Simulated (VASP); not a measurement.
Crystal: ScGa3.

```xyz
4
Lattice="4.0950 0.0000 0.0000 0.0000 4.0950 0.0000 0.0000 0.0000 4.0950" Properties=species:S:1:pos:R:3 pbc="T T T"
Sc    0.0000    0.0000    0.0000
Ga    0.0000    2.0475    2.0475
Ga    2.0475    0.0000    2.0475
Ga    2.0475    2.0475    0.0000
```

```yaml
Program: VASP 6.6.1
Task: relaxation of cell and atoms
Functional: PBEsol
Potentials_or_basis: VASP PAW PBE potentials, release 64 (Sc_sv, Ga_d)
Cutoff: 600 eV
k_mesh: 10 × 10 × 10
Occupations: methfessel-paxton, width 0.1 eV
Spin: no spin polarisation
```

At the start: pressure -2.6 GPa; volume 17.17 Å³/atom.

**Question.** Where does the relaxation end?

**Answer.** Over 3 steps the energy falls by 4.7 meV/atom and the volume is 16.61 Å³/atom (-3.3 %); space group Pm-3m (No. 221, to 0.05 Å).

The path:
| step | energy change (eV) | largest force (eV/Å) | pressure (GPa) | volume (Å³) |
| --- | --- | --- | --- | --- |
| 1 | 0.0000 | 0.0000 | -2.56 | 68.67 |
| 2 | -0.0179 | 0.0000 | 0.62 | 65.98 |
| 3 | -0.0188 | 0.0000 | -0.02 | 66.43 |

Final structure:
```
CELL_PARAMETERS angstrom
4.05000 0.00000 0.00000
0.00000 4.05000 0.00000
0.00000 0.00000 4.05000
ATOMIC_POSITIONS crystal
Sc 0.00000 0.00000 0.00000
Ga 0.00000 0.50000 0.50000
Ga 0.50000 0.00000 0.50000
Ga 0.50000 0.50000 0.00000
```

Caveat: the PAW data sets were made with another functional, which shifts forces and pressure a little.

Timing: the PBEsol cell relaxation behind this (4 atoms in its input) needed 1.8 min of wall time on one MPI rank of Intel Xeon 6975P-C (Granite Rapids). The command was `mpirun -np 1 vasp_std > vasp.out`. The host was shared, so the time is rough.
